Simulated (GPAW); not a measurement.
The system is Pd.

```
Pd
1.0
     0.00000    1.94650    1.94650
     1.94650    0.00000    1.94650
     1.94650    1.94650    0.00000
Pd
1
Direct
  0.00000 0.00000 0.00000
```

| Property | Result |
| --- | --- |
| Program | GPAW 26.7.0 |
| Task | relaxation of cell and atoms |
| Functional | PBEsol |
| Dispersion | D3(BJ) |
| Potentials or basis | PAW data sets generated in the run's folder for this functional |
| Cutoff | 600 eV |
| Basis | pw |
| k mesh | 12 × 12 × 12 |
| Occupations | fermi-dirac, width 0.05 eV |
| Spin | no spin polarisation |

At the start: pressure -9.3 GPa; volume 14.75 Å³/atom.

Problem. How do energy, volume and symmetry change on relaxing?

Solution. Over 3 steps the energy falls by 21.0 meV/atom and the volume is 14.08 Å³/atom (-4.6 %); space group Fm-3m (No. 225, to 0.05 Å).

Step by step:
```
step  energy change (eV)  largest force (eV/Å)  pressure (GPa)  volume (Å³)
   1              0.0000                0.0000           -9.34        14.75
   2             -0.0200                0.0000           -2.06        14.22
   3             -0.0210                0.0000            0.19        14.08
```

Final structure:
```
CELL_PARAMETERS angstrom
0.00000 1.91637 1.91637
1.91637 0.00000 1.91637
1.91637 1.91637 0.00000
ATOMIC_POSITIONS crystal
Pd 0.00000 0.00000 0.00000
```

Caveat: the real-space grid changes only in steps as the cell moves; pairwise dispersion overbinds metals, which lowers pressure and volume.

Cost: the PBEsol+D3(BJ) cell relaxation behind this took 18 s on one thread of Intel Xeon 6975P-C (Granite Rapids). The host was shared, so the time is rough.
